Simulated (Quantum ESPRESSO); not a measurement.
# SnSeS (P3m1) in Quantum ESPRESSO: settings compared

One crystal, SnSeS, is run at these levels: r2SCAN, LDA; tasks: single point, equation of state, band structure.

Program: Quantum ESPRESSO 7.5. These are calculated values, not measurements. Logs are shortened: lines on timing, memory, paths and dates and some standing lists are left out, and cuts for length are marked.

**1. The structure**

Symmetry: P3m1, No. 156, trigonal system. The conventional cell has a = 3.760 Å, b = 3.760 Å, c = 6.364 Å, α = 90.00°, β = 90.00°, γ = 120.00°. Around Sn (site symmetry 3m) lie 3 S at 2.61 Å and 3 Se at 2.69 Å. Se (site symmetry 3m) has 3 Sn at 2.69 Å as nearest neighbours. S (site symmetry 3m) has 3 Sn at 2.61 Å as nearest neighbours.

The cell comes from a database or a generator and needn't be the stable form of this composition.

**2. Single point, r2SCAN, 24.42 Å³/atom**

pw.in reads:

```
&CONTROL
  calculation = 'scf'
  prefix = 'pwscf'
  outdir = './tmp'
  pseudo_dir = './pseudo'
  tstress = .true.
  disk_io = 'nowf'
/
&SYSTEM
  ibrav = 0
  nat = 3
  ntyp = 3
  ecutwfc = 70
  nbnd = 20
  input_dft = 'r2scan'
  occupations = 'smearing'
  smearing = 'fd'
  degauss = 0.00367493
  nosym = .true.
  nr1 = 48
  nr2 = 48
  nr3 = 72
/
&ELECTRONS
  conv_thr = 1d-08
  electron_maxstep = 120
  mixing_beta = 0.5
/
ATOMIC_SPECIES
Sn   118.7100 Sn_ONCV_PBE-1.2.upf
Se    78.9710 Se_ONCV_PBE-1.2.upf
S     32.0600 S_ONCV_PBE-1.2.upf
CELL_PARAMETERS angstrom
   3.6834423407    0.0000000000    0.0000000000
  -1.8417211703    3.1899546404    0.0000000000
   0.0000000000    0.0000000000    6.2341104953
ATOMIC_POSITIONS crystal
Sn     0.3333333333    0.6666666667    0.0076460600
Se     0.0000000000    0.0000000000    0.7577104000
S      0.6666666667    0.3333333333    0.2346445400
K_POINTS automatic
7 7 3 0 0 0
```

Potentials or basis: SG15 PBE 1.2.

Run with:

```console
$ OMP_NUM_THREADS=1 mpirun -n 2 pw.x -nk 2 -in pw.in > pw.out
```

pw.out:

```text
This program is part of the open-source Quantum ESPRESSO suite
     for quantum simulation of materials; please cite
         "P. Giannozzi et al., J. Phys.:Condens. Matter 21 395502 (2009);
         "P. Giannozzi et al., J. Phys.:Condens. Matter 29 465901 (2017);
         "P. Giannozzi et al., J. Chem. Phys. 152 154105 (2020);
     in publications or presentations arising from this work. More details at

     IMPORTANT: XC functional enforced from input :
     Exchange-correlation= R2SCAN
                           (   0   0   0   0   0 497 498)
     Any further DFT definition will be discarded
     Please, verify this is what you really want

     K-points division:     npool     =       2
     Subspace diagonalization in iterative solution of the eigenvalue problem:
     a serial algorithm will be used

     G-vector sticks info
     --------------------
     sticks:   dense  smooth     PW     G-vecs:    dense   smooth      PW
     Sum         931     931    283                39141    39141    6425

     Using Slab Decomposition

     bravais-lattice index     =            0
     lattice parameter (alat)  =       6.9607  a.u.
     unit-cell volume          =     494.3215 (a.u.)^3
     number of atoms/cell      =            3
     number of atomic types    =            3
     number of electrons       =        26.00
     number of Kohn-Sham states=           20
     kinetic-energy cutoff     =      70.0000  Ry
     charge density cutoff     =     280.0000  Ry
     scf convergence threshold =      1.0E-08
     mixing beta               =       0.5000
     number of iterations used =            8  plain     mixing
     Exchange-correlation= R2SCAN
                           (   0   0   0   0   0 497 498)

     celldm(1)=   6.960697  celldm(2)=   0.000000  celldm(3)=   0.000000
     celldm(4)=   0.000000  celldm(5)=   0.000000  celldm(6)=   0.000000

     crystal axes: (cart. coord. in units of alat)
               a(1) = (   1.000000   0.000000   0.000000 )
               a(2) = (  -0.500000   0.866025   0.000000 )
               a(3) = (   0.000000   0.000000   1.692469 )

     reciprocal axes: (cart. coord. in units 2 pi/alat)
               b(1) = (  1.000000  0.577350 -0.000000 )
               b(2) = (  0.000000  1.154701  0.000000 )
               b(3) = (  0.000000 -0.000000  0.590853 )

     PseudoPot. # 1 for Sn read from file:
     Sn_ONCV_PBE-1.2.upf
     Pseudo is Norm-conserving, Zval = 14.0
     Generated using ONCVPSP code by D. R. Hamann
     Using radial grid of  602 points,  6 beta functions with:
                l(1) =   0
                l(2) =   0
                l(3) =   1
                l(4) =   1
                l(5) =   2
                l(6) =   2

     PseudoPot. # 2 for Se read from file:
     Se_ONCV_PBE-1.2.upf
     Pseudo is Norm-conserving, Zval =  6.0
     Generated using ONCVPSP code by D. R. Hamann
     Using radial grid of  602 points,  6 beta functions with:
                l(1) =   0
                l(2) =   0
                l(3) =   1
                l(4) =   1
                l(5) =   2
                l(6) =   2

     PseudoPot. # 3 for S  read from file:
     S_ONCV_PBE-1.2.upf
     Pseudo is Norm-conserving, Zval =  6.0
     Generated using ONCVPSP code by D. R. Hamann
     Using radial grid of  602 points,  4 beta functions with:
                l(1) =   0
                l(2) =   0
                l(3) =   1
                l(4) =   1

     atomic species   valence    mass     pseudopotential
     Sn               14.00   118.71000     Sn( 1.00)
     Se                6.00    78.97100     Se( 1.00)
     S                 6.00    32.06000     S ( 1.00)

     No symmetry found

   Cartesian axes

     site n.     atom                  positions (alat units)
         1        Sn     tau(   1) = (  -0.0000000   0.5773503   0.0129407  )
         2        Se     tau(   2) = (   0.0000000   0.0000000   1.2824011  )
         3        S      tau(   3) = (   0.5000000   0.2886751   0.3971285  )

     number of k points=    74  Fermi-Dirac smearing, width (Ry)=  0.0037
                       cart. coord. in units 2pi/alat
        k(    1) = (   0.0000000   0.0000000   0.0000000), wk =   0.0136054
        k(    2) = (   0.0000000   0.0000000   0.1969510), wk =   0.0272109
        k(    3) = (   0.0000000   0.1649572   0.0000000), wk =   0.0272109
        k(    4) = (   0.0000000   0.1649572   0.1969510), wk =   0.0272109
        k(    5) = (   0.0000000   0.1649572  -0.1969510), wk =   0.0272109
        k(    6) = (   0.0000000   0.3299144   0.0000000), wk =   0.0272109
[... 66 lines left out ...]
        k(   73) = (   0.4285714   0.0824786   0.1969510), wk =   0.0272109
        k(   74) = (   0.4285714   0.0824786  -0.1969510), wk =   0.0272109

     Dense  grid:    39141 G-vectors     FFT dimensions: (  48,  48,  72)

     WARNING: libxc functional with ID  497 depends
      on external parameters: check the user_guide of
      QE if you need to modify them or to check their
      default values.

     WARNING: libxc functional with ID  498 depends
      on external parameters: check the user_guide of
      QE if you need to modify them or to check their
      default values.

     Initial potential from superposition of free atoms

     starting charge      25.8851, renormalised to      26.0000
     Starting wfcs are random

     Self-consistent Calculation

     iteration #  1     ecut=    70.00 Ry     beta= 0.50
     Davidson diagonalization with overlap
     ethr =  1.00E-02,  avg # of iterations =  9.5

     total energy              =    -159.18595921 Ry
     estimated scf accuracy    <      14.36985615 Ry

     iteration #  2     ecut=    70.00 Ry     beta= 0.50
     Davidson diagonalization with overlap
     ethr =  1.00E-02,  avg # of iterations =  1.0

     total energy              =    -159.34233970 Ry
     estimated scf accuracy    <       4.67251431 Ry

     iteration #  3     ecut=    70.00 Ry     beta= 0.50
     Davidson diagonalization with overlap
     ethr =  1.00E-02,  avg # of iterations =  1.0

     total energy              =    -159.33466122 Ry
     estimated scf accuracy    <       0.20556615 Ry

     iteration #  4     ecut=    70.00 Ry     beta= 0.50
     Davidson diagonalization with overlap
     ethr =  7.91E-04,  avg # of iterations =  2.1

     total energy              =    -159.36840629 Ry
     estimated scf accuracy    <       0.00370025 Ry

     iteration #  5     ecut=    70.00 Ry     beta= 0.50
     Davidson diagonalization with overlap
     ethr =  1.42E-05,  avg # of iterations =  6.9

     total energy              =    -159.36872387 Ry
     estimated scf accuracy    <       0.00039955 Ry

     iteration #  6     ecut=    70.00 Ry     beta= 0.50
     Davidson diagonalization with overlap
     ethr =  1.54E-06,  avg # of iterations =  2.3

     total energy              =    -159.36876406 Ry
     estimated scf accuracy    <       0.00008452 Ry

     iteration #  7     ecut=    70.00 Ry     beta= 0.50
     Davidson diagonalization with overlap
     ethr =  3.25E-07,  avg # of iterations =  1.6

     total energy              =    -159.36877100 Ry
     estimated scf accuracy    <       0.00002145 Ry

     iteration #  8     ecut=    70.00 Ry     beta= 0.50
     Davidson diagonalization with overlap
     ethr =  8.25E-08,  avg # of iterations =  1.1

     total energy              =    -159.36877295 Ry
     estimated scf accuracy    <       0.00000053 Ry

     iteration #  9     ecut=    70.00 Ry     beta= 0.50
     Davidson diagonalization with overlap
     ethr =  2.02E-09,  avg # of iterations =  3.1

     total energy              =    -159.36877316 Ry
     estimated scf accuracy    <       0.00000027 Ry

     iteration # 10     ecut=    70.00 Ry     beta= 0.50
     Davidson diagonalization with overlap
     ethr =  1.04E-09,  avg # of iterations =  1.0

     total energy              =    -159.36877317 Ry
     estimated scf accuracy    <       0.00000001 Ry

     iteration # 11     ecut=    70.00 Ry     beta= 0.50
     Davidson diagonalization with overlap
     ethr =  5.37E-11,  avg # of iterations =  2.0

     End of self-consistent calculation

          k = 0.0000 0.0000 0.0000 (  4903 PWs)   bands (ev):

   -14.1614 -14.1614 -14.0742 -14.0564 -14.0564  -7.8490  -5.8610   0.8856
     5.9017   5.9017   6.5877   6.9211   6.9211   8.7116  10.7552  12.2709
    12.2709  15.7360  16.8951  16.8951

          k = 0.0000 0.0000 0.1970 (  4892 PWs)   bands (ev):

   -14.1614 -14.1614 -14.0741 -14.0564 -14.0564  -7.7718  -6.0328   1.4466
     5.3112   5.8871   5.8871   6.9634   6.9634   9.5514  10.8005  12.1364
    12.1364  16.0749  16.5679  16.5679

          k = 0.0000 0.1650 0.0000 (  4900 PWs)   bands (ev):

   -14.1806 -14.1507 -14.0676 -14.0607 -14.0538  -7.6146  -5.6881   0.8984
     4.4613   5.4086   5.7539   6.6219   6.9449   9.6288  11.4224  12.3939
    12.7251  15.4296  16.3811  16.9511

          k = 0.0000 0.1650 0.1970 (  4882 PWs)   bands (ev):

   -14.1806 -14.1507 -14.0675 -14.0606 -14.0538  -7.5382  -5.8513   1.3044
     4.6983   5.3648   5.4634   5.9849   6.8550   9.6795  11.6888  12.7717
    12.8195  14.9762  16.2647  16.8757

          k = 0.0000 0.1650-0.1970 (  4882 PWs)   bands (ev):

   -14.1806 -14.1507 -14.0675 -14.0607 -14.0538  -7.5386  -5.8512   1.3367
     4.4609   5.4219   5.4677   6.0950   6.9363   9.8484  11.5648  12.5987
    12.6787  15.0031  16.0788  17.1681

          k = 0.0000 0.3299 0.0000 (  4890 PWs)   bands (ev):

   -14.2277 -14.1332 -14.0817 -14.0411 -14.0370  -6.9532  -5.3091   0.4749
     2.9081   4.3195   4.6352   6.4767   6.8037   9.0924  11.7720  13.2842
    13.6070  14.3332  16.4111  17.1296

          k = 0.0000 0.3299 0.1970 (  4887 PWs)   bands (ev):

   -14.2278 -14.1332 -14.0817 -14.0411 -14.0369  -6.8813  -5.4369   0.4840
     3.1789   4.7088   4.7119   5.7377   6.6413   8.7759  12.2004  13.6129
    13.7938  14.6156  16.1569  16.9787

          k = 0.0000 0.3299-0.1970 (  4887 PWs)   bands (ev):

   -14.2278 -14.1332 -14.0817 -14.0411 -14.0369  -6.8833  -5.4375   0.6131
     2.8463   4.5573   4.6851   6.1723   6.6955   9.1239  11.8734  13.0815
    13.4201  14.2825  16.7908  17.9478

          k = 0.0000 0.4949 0.0000 (  4894 PWs)   bands (ev):

   -14.2667 -14.1264 -14.0929 -14.0234 -14.0164  -6.1016  -5.1578  -0.4575
     2.2153   3.9930   4.1559   6.0190   6.6499   8.4099  11.5883  13.2929
    13.3240  14.5910  17.1929  18.0066

          k = 0.0000 0.4949 0.1970 (  4892 PWs)   bands (ev):

   -14.2669 -14.1264 -14.0929 -14.0235 -14.0164  -6.0473  -5.2120  -0.5555
     2.0762   4.2275   4.5846   6.0068   6.4707   8.0990  11.8793  13.2679
    13.6605  13.7991  17.0278  18.5068

          k = 0.0000 0.4949-0.1970 (  4892 PWs)   bands (ev):

   -14.2669 -14.1264 -14.0929 -14.0235 -14.0164  -6.0489  -5.2142  -0.4903
     1.9575   4.2206   4.4302   6.2784   6.4877   8.2686  11.7387  12.7055
    13.7329  13.7661  17.6168  18.8057

          k = 0.1429 0.0825 0.0000 (  4900 PWs)   bands (ev):

   -14.1806 -14.1507 -14.0676 -14.0607 -14.0538  -7.6146  -5.6881   0.8984
     4.4613   5.4086   5.7539   6.6219   6.9449   9.6288  11.4224  12.3939
    12.7251  15.4296  16.3811  16.9506
[... 327 lines left out ...]
   -14.2669 -14.1264 -14.0929 -14.0235 -14.0164  -6.0473  -5.2120  -0.5555
     2.0762   4.2275   4.5846   6.0068   6.4707   8.0990  11.8793  13.2679
    13.6605  13.7991  17.0278  18.5068

          k = 0.4286-0.2474-0.1970 (  4892 PWs)   bands (ev):

   -14.2669 -14.1264 -14.0929 -14.0235 -14.0164  -6.0489  -5.2142  -0.4903
     1.9575   4.2206   4.4302   6.2784   6.4877   8.2686  11.7387  12.7055
    13.7329  13.7661  17.6168  18.8057

          k = 0.4286-0.0825 0.0000 (  4893 PWs)   bands (ev):

   -14.2403 -14.1438 -14.0806 -14.0430 -14.0181  -6.3710  -5.1210  -0.1400
     2.5963   3.4813   4.4619   5.6956   6.4485   9.1442  12.7521  13.0918
    13.9362  14.3872  15.9543  17.4866

          k = 0.4286-0.0825 0.1970 (  4887 PWs)   bands (ev):

   -14.2405 -14.1439 -14.0806 -14.0430 -14.0180  -6.3086  -5.2069  -0.1752
     2.5845   3.5346   4.6742   5.6066   6.4861   9.0797  12.7578  12.9524
    13.9799  14.5236  15.8994  17.3123

          k = 0.4286-0.0825-0.1970 (  4887 PWs)   bands (ev):

   -14.2404 -14.1439 -14.0806 -14.0430 -14.0180  -6.3099  -5.2083  -0.1116
     2.3757   3.7394   4.3741   5.9199   6.4531   9.3110  12.1647  13.2952
    13.5582  14.2441  16.5768  17.6826

          k = 0.4286 0.0825 0.0000 (  4893 PWs)   bands (ev):

   -14.2403 -14.1438 -14.0806 -14.0430 -14.0181  -6.3710  -5.1210  -0.1400
     2.5963   3.4813   4.4619   5.6956   6.4485   9.1442  12.7521  13.0918
    13.9362  14.3872  15.9543  17.4866

          k = 0.4286 0.0825 0.1970 (  4887 PWs)   bands (ev):

   -14.2404 -14.1439 -14.0806 -14.0430 -14.0180  -6.3099  -5.2083  -0.1116
     2.3757   3.7394   4.3741   5.9199   6.4531   9.3110  12.1647  13.2952
    13.5582  14.2441  16.5768  17.6826

          k = 0.4286 0.0825-0.1970 (  4887 PWs)   bands (ev):

   -14.2405 -14.1439 -14.0806 -14.0430 -14.0180  -6.3086  -5.2069  -0.1752
     2.5845   3.5346   4.6742   5.6066   6.4861   9.0797  12.7578  12.9524
    13.9799  14.5236  15.8994  17.3123

     the Fermi energy is     7.5507 ev

!    total energy              =    -159.36877317 Ry
     estimated scf accuracy    <          6.7E-10 Ry
     smearing contrib. (-TS)   =      -0.00000014 Ry
     internal energy E=F+TS    =    -159.36877304 Ry

     The total energy is F=E-TS. E is the sum of the following terms:
     one-electron contribution =     -76.00125768 Ry
     hartree contribution      =      49.29668542 Ry
     xc contribution           =     -22.80359946 Ry
     ewald contribution        =    -109.86060132 Ry

     convergence has been achieved in  11 iterations

     Computing stress (Cartesian axis) and pressure

          total   stress  (Ry/bohr**3)                   (kbar)     P=       49.50
   0.00034082   0.00000000  -0.00000000           50.14        0.00       -0.00
   0.00000000   0.00034081  -0.00000000            0.00       50.14       -0.00
  -0.00000000  -0.00000000   0.00032775           -0.00       -0.00       48.21

=------------------------------------------------------------------------------=
   JOB DONE.
=------------------------------------------------------------------------------=
```

Wall time 4.1 min (2 MPI ranks of Intel Xeon 6975P-C (Granite Rapids), shared host); peak memory 0.36 GiB.

Results:

| Item | Value |
| --- | --- |
| Free energy | -2168.3226 eV |
| Pressure | 4.9 GPa |
| Band gap on the k mesh | 1.14 eV, indirect (least direct gap 1.63 eV) |

Caveat: the potentials were made for another functional, which shifts forces and pressure; spin-orbit coupling is left out, which moves the levels of the heavy elements; an odd mesh through Γ misses points on the zone boundary, where band edges often lie.

**3. Single point, r2SCAN, 24.94 Å³/atom**

Edit pw.in of step 2 so:

```diff
@@ -33,5 +33,5 @@
 CELL_PARAMETERS angstrom
-   3.6834423407    0.0000000000    0.0000000000
-  -1.8417211703    3.1899546404    0.0000000000
-   0.0000000000    0.0000000000    6.2341104953
+   3.7093829301    0.0000000000    0.0000000000
+  -1.8546914651    3.2124198498    0.0000000000
+   0.0000000000    0.0000000000    6.2780141284
 ATOMIC_POSITIONS crystal
```

Potentials or basis: SG15 PBE 1.2.

Run with:

```console
$ OMP_NUM_THREADS=1 mpirun -n 2 pw.x -nk 2 -in pw.in > pw.out
```

Run time: 4 min. Hardware: 2 MPI ranks of Intel Xeon 6975P-C (Granite Rapids), shared host; peak memory 0.38 GiB.

The run converged. Its results:

```
Free energy            : -2168.3619 eV
Pressure               : 3.1 GPa
Band gap on the k mesh : 1.10 eV, indirect (least direct gap 1.58 eV)
```

Caveat: the potentials were made for another functional, which shifts forces and pressure; spin-orbit coupling is left out, which moves the levels of the heavy elements; an odd mesh through Γ misses points on the zone boundary, where band edges often lie.

**4. Single point, r2SCAN, 25.46 Å³/atom**

Edit pw.in of step 3 so:

```diff
@@ -33,5 +33,5 @@
 CELL_PARAMETERS angstrom
-   3.7093829301    0.0000000000    0.0000000000
-  -1.8546914651    3.2124198498    0.0000000000
-   0.0000000000    0.0000000000    6.2780141284
+   3.7349656898    0.0000000000    0.0000000000
+  -1.8674828449    3.2345751696    0.0000000000
+   0.0000000000    0.0000000000    6.3213121458
 ATOMIC_POSITIONS crystal
```

Run with:

```console
$ OMP_NUM_THREADS=1 mpirun -n 2 pw.x -nk 2 -in pw.in > pw.out
```

It took 4.6 min on 2 MPI ranks of Intel Xeon 6975P-C (Granite Rapids), shared host; peak memory 0.38 GiB.

The run converged. Its results:

```
Free energy            : -2168.3841 eV
Pressure               : 1.5 GPa
Band gap on the k mesh : 1.07 eV, indirect (least direct gap 1.53 eV)
```

Caveat: the potentials were made for another functional, which shifts forces and pressure; spin-orbit coupling is left out, which moves the levels of the heavy elements; an odd mesh through Γ misses points on the zone boundary, where band edges often lie.

**5. Single point, r2SCAN, 25.98 Å³/atom**

Edit pw.in of step 4 so:

```diff
@@ -33,5 +33,5 @@
 CELL_PARAMETERS angstrom
-   3.7349656898    0.0000000000    0.0000000000
-  -1.8674828449    3.2345751696    0.0000000000
-   0.0000000000    0.0000000000    6.3213121458
+   3.7602027100    0.0000000000    0.0000000000
+  -1.8801013550    3.2564310702    0.0000000000
+   0.0000000000    0.0000000000    6.3640250100
 ATOMIC_POSITIONS crystal
```

Run with:

```console
$ OMP_NUM_THREADS=1 mpirun -n 2 pw.x -nk 2 -in pw.in > pw.out
```

It took 4.1 min on 2 MPI ranks of Intel Xeon 6975P-C (Granite Rapids), shared host; peak memory 0.38 GiB.

It converged, with:

```
Free energy            : -2168.3913 eV
Pressure               : 0.0 GPa
Band gap on the k mesh : 1.03 eV, indirect (least direct gap 1.46 eV)
```

Caveat: the potentials were made for another functional, which shifts forces and pressure; spin-orbit coupling is left out, which moves the levels of the heavy elements; an odd mesh through Γ misses points on the zone boundary, where band edges often lie.

**6. Single point, r2SCAN, 26.50 Å³/atom**

Edit pw.in of step 5 so:

```diff
@@ -33,5 +33,5 @@
 CELL_PARAMETERS angstrom
-   3.7602027100    0.0000000000    0.0000000000
-  -1.8801013550    3.2564310702    0.0000000000
-   0.0000000000    0.0000000000    6.3640250100
+   3.7851054404    0.0000000000    0.0000000000
+  -1.8925527202    3.2779974674    0.0000000000
+   0.0000000000    0.0000000000    6.4061720993
 ATOMIC_POSITIONS crystal
```

Potentials or basis: SG15 PBE 1.2.

Run with:

```console
$ OMP_NUM_THREADS=1 mpirun -n 2 pw.x -nk 2 -in pw.in > pw.out
```

Wall time 3.7 min (2 MPI ranks of Intel Xeon 6975P-C (Granite Rapids), shared host); peak memory 0.38 GiB.

It converged, with:

| Quantity | Value |
| --- | --- |
| Free energy | -2168.3849 eV |
| Pressure | -1.3 GPa |
| Band gap on the k mesh | 1.00 eV, indirect (least direct gap 1.37 eV) |

Caveat: the potentials were made for another functional, which shifts forces and pressure; spin-orbit coupling is left out, which moves the levels of the heavy elements; an odd mesh through Γ misses points on the zone boundary, where band edges often lie.

**7. Single point, r2SCAN, 27.01 Å³/atom**

Edit pw.in of step 6 so:

```diff
@@ -33,5 +33,5 @@
 CELL_PARAMETERS angstrom
-   3.7851054404    0.0000000000    0.0000000000
-  -1.8925527202    3.2779974674    0.0000000000
-   0.0000000000    0.0000000000    6.4061720993
+   3.8096847359    0.0000000000    0.0000000000
+  -1.9048423680    3.2992837617    0.0000000000
+   0.0000000000    0.0000000000    6.4477717850
 ATOMIC_POSITIONS crystal
```

Run with:

```console
$ OMP_NUM_THREADS=1 mpirun -n 2 pw.x -nk 2 -in pw.in > pw.out
```

It took 3.7 min on 2 MPI ranks of Intel Xeon 6975P-C (Granite Rapids), shared host; peak memory 0.36 GiB.

Results (log left out):

| Item | Value |
| --- | --- |
| Free energy | -2168.3665 eV |
| Pressure | -2.5 GPa |
| Band gap on the k mesh | 0.96 eV, indirect (least direct gap 1.28 eV) |

Caveat: the potentials were made for another functional, which shifts forces and pressure; spin-orbit coupling is left out, which moves the levels of the heavy elements; an odd mesh through Γ misses points on the zone boundary, where band edges often lie.

(Part 1 of 2 ends here.)
